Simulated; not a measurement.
**SiC (F-43m), a vibration from a frozen displacement**

Theory: DFT r2SCAN, scalar-relativistic, plane waves, PAW. Settings: plane waves to 500 eV, k-mesh 10×10×10 (Γ-centred), Gaussian smearing 0.05 eV. No spin polarisation. Energies are free energies at this smearing, counted from the undisturbed cell; pressure is positive in compression.

The starting cell (relaxed at this level):

```yaml
crystal:
  lattice:
    - [0.00000, 2.17814, 2.17814]
    - [2.17814, 0.00000, 2.17814]
    - [2.17814, 2.17814, 0.00000]
  atoms:
    - { symbol: Si, position: [0.00000, 0.00000, 0.00000] }
    - { symbol: C, position: [0.75000, 0.75000, 0.75000] }
```

Every Si atom is moved by x along the Cartesian unit vector (-0.577, -0.577, -0.577); the cell and all other atoms stay fixed. The cell's volume is 20.67 Å³; the moved atoms weigh 28.085 u together and the others 12.011 u.

```
  x (Å)  ΔE (meV/cell) total force on the moved atoms along the move (eV/Å) pressure (GPa)
-0.1000          85.84                                                1.5949          1.0415
-0.0750          50.02                                                1.2635          0.6126
-0.0500          23.02                                                0.8889          0.2871
-0.0250           5.96                                                0.4685          0.0797
 0.0000           0.00                                                0.0000          0.0067
 0.0250           6.38                                               -0.5189          0.0857
 0.0500          26.39                                               -1.0914          0.3354
 0.0750          61.41                                               -1.7201          0.7758
 0.0875          85.00                                               -2.0566          1.0746
 0.1000         112.89                                               -2.4086          1.4287
```

Question: What frequency belongs to this motion?

Answer: The force constant is k = −dF/dx = 19.749 eV/Å², from the parabola through x = -0.0250, 0 and 0.0250. In every cell the moved atoms swing against the rest, so the mass is μ = m₁m₂/(m₁ + m₂) = 8.413 u, and ν̃ = 521.5 cm⁻¹ × √(|k|/μ) = 799 cm⁻¹. To first order in x, and within 1 %, the force on every atom lies along the move and, within each of the two groups, in proportion to the atom's mass, so this is itself a mode at the zone centre of this cell, taken without macroscopic field (the transverse frequency in a polar insulator).

Question: How far does the harmonic law reach?

Answer: At x = -0.100 Å, kx²/2 = 98.74 meV against the computed 85.84 meV (-13.1 %): the well softens in this direction at large amplitude.

Cost: 10 runs of about 1.1 core-minutes in all, on Intel Xeon Platinum 8259CL (Skylake/Cascade Lake) (shared hosts).